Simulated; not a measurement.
The system is SiO2 (Cristobalite).

```
CELL_PARAMETERS angstrom
4.98200 0.00000 0.00000
0.00000 4.98200 0.00000
0.00000 0.00000 6.96300
ATOMIC_POSITIONS crystal
Si 0.79897 0.20103 0.75000
Si 0.70103 0.70103 0.50000
Si 0.20103 0.79897 0.25000
Si 0.29897 0.29897 0.00000
O 0.10347 0.23989 0.82187
O 0.26011 0.60347 0.07187
O 0.89653 0.76011 0.32187
O 0.73989 0.39653 0.57187
O 0.60347 0.26011 0.92813
O 0.76011 0.89653 0.67813
O 0.39653 0.73989 0.42813
O 0.23989 0.10347 0.17813
```

Base run:

| Item | Value |
| --- | --- |
| Program | unnamed code |
| Functional | PBE |
| Potentials or basis | built-in PAW |
| Cutoff | 800 eV |
| Density cutoff | 3200 eV |
| k mesh | 6 × 6 × 4 |
| Occupations | fermi-dirac, width 0.05 eV |
| Spin | no spin polarisation |

Its results: band gap on the k mesh 5.76 eV, direct; pressure 6.3 GPa; largest force 0.409 eV/Å.

Task: The run is repeated on the same cell with these changes: functional from PBE to PBEsol; cutoff from 800 eV to 420 eV (not typed: the program's choice for these potentials). What comes out?

Result: Band gap on the k mesh 5.71 eV, direct; pressure 3.9 GPa; largest force 0.303 eV/Å.

PBEsol binds more tightly than PBE, so the same cell stands under less pressure.

Caveats: the cell was measured hot, at 340 K; the PAW data sets come from PBE, with cores solved anew for the run's functional, which leaves a small shift of forces and pressure (some runs).

Wall-clock times with 12 atoms in the input: PBE single point, 9.3 s; PBEsol band structure, 38 s. They ran on 4 threads of Arm Neoverse V2. Launch command: `dft run input.yaml --threads 4 --pin off --max-ram 11264MiB --backend cpu --events-out ev --progress --plain --runs-dir out`. This isn't a like-for-like benchmark. The hosts were shared, and the program was a development build.
